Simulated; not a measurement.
## WO₃ and a variant

Base: a measured structure from the Crystallography Open Database (COD), ions relaxed with PBE at fixed cell.

```
W O
1.0
     7.29800    0.00000    0.00000
    -3.64900    6.32025    0.00000
     0.00000    0.00000    3.89900
W O
3 9
Direct
  0.50000 0.00000 0.00000
  0.50000 0.50000 0.00000
  0.00000 0.50000 0.00000
  0.50000 0.00000 0.50000
  0.50000 0.50000 0.50000
  0.00000 0.50000 0.50000
  0.21157 0.42313 0.00000
  0.78843 0.21157 0.00000
  0.57687 0.78843 0.00000
  0.78843 0.57687 0.00000
  0.21157 0.78843 0.00000
  0.42313 0.21157 0.00000
```

Atoms are numbered from 1 in the order listed; like atoms form one site, named after its first atom.

Method: Kohn–Sham DFT, PBE, plane waves and PAW (field gradients read without the response of the frozen cores, which leaves them typically 4 to 6 % off), scalar-relativistic, 420 eV cutoff, Γ-centred 4×4×6 k-points, Fermi–Dirac smearing 0.02 eV.

Gradients in 10²¹ V/m²:

```csv
site,atoms,V_zz base,η base,V_zz variant,η variant
W1,1,18.80,0.46,18.88,0.55
W2,2,18.80,0.46,-33.3,0.75
W3,3,18.80,0.46,-22.2,0.16
O4,4,4.60,0.02,4.60,0.26
O5,5,4.60,0.02,4.99,0.55
O6,6,4.60,0.02,4.32,0.52
O7,7,2.12,0.14,2.46,0.23
O8,8,2.12,0.14,2.18,0.25
O9,9,2.12,0.14,2.28,0.14
O10,10,2.12,0.14,2.26,0.03
O11,11,2.12,0.14,1.96,0.39
O12,12,2.12,0.14,2.21,0.08
```

(1) Which change was made?
A. x compressed by 3 %, ions at fixed fractional positions
B. volume scaled by 1.06, ions at fixed fractional positions
C. volume scaled by 0.97, ions at fixed fractional positions
D. atom 7 (O) moved by 0.15 Å along (0.150, 0.000, 0.000) Å

Results:

(1) D. It leaves 12 symmetry-distinct sites where the base has 3, which no other option does. The largest change of V_zz along a kept axis is on O5, from 4.60 to 4.99. The whole tensor moves most on W2, by 23.70 along its most changed direction. In per cent, |V_zz| changes by 0 on W, -8 to +16 on O (all sites that start above 0.5, bar those whose gradient vanishes or changes sign or whose main axis turns by over 40°). Where |V_zz| stays above 0.1 and the axes keep their order, η moves most on O5, from 0.02 to 0.55. On O9, O7 V_xx and V_yy change places (or their axes turn by over 50°), so the two values of η hide a larger change. On W3, W2 the largest principal value lies along another axis in the second run, so the two V_zz can't be compared directly.

Without spin–orbit coupling the gradients at and beside W can be off by some per cent, at some sites by more.
For the base: At this cell the PBE pressure is 3.0 GPa (principal stresses up to 9 GPa in size), so it isn't the equilibrium cell of PBE.
For the variant: At this cell the PBE pressure is 4 GPa (principal stresses up to 15 GPa in size), so it isn't the equilibrium cell of PBE. With a gap of 0.4 eV on this mesh, the gradients can still move by some per cent as the k-mesh gets denser. The atoms aren't relaxed after the move (largest force 5.5 eV/Å).

Time and hardware: 5 timed runs behind this (inputs of 12 atoms) took 12 to 42 s of wall time each (median 20 s), on one thread of Intel Xeon Platinum 8259CL (Skylake/Cascade Lake). Launch command: `dft run input.yaml --threads 1 --pin off --max-ram 3072MiB --backend cpu --events-out ev --progress --plain --runs-dir out`. The hosts were shared with other jobs. The program was a development build.
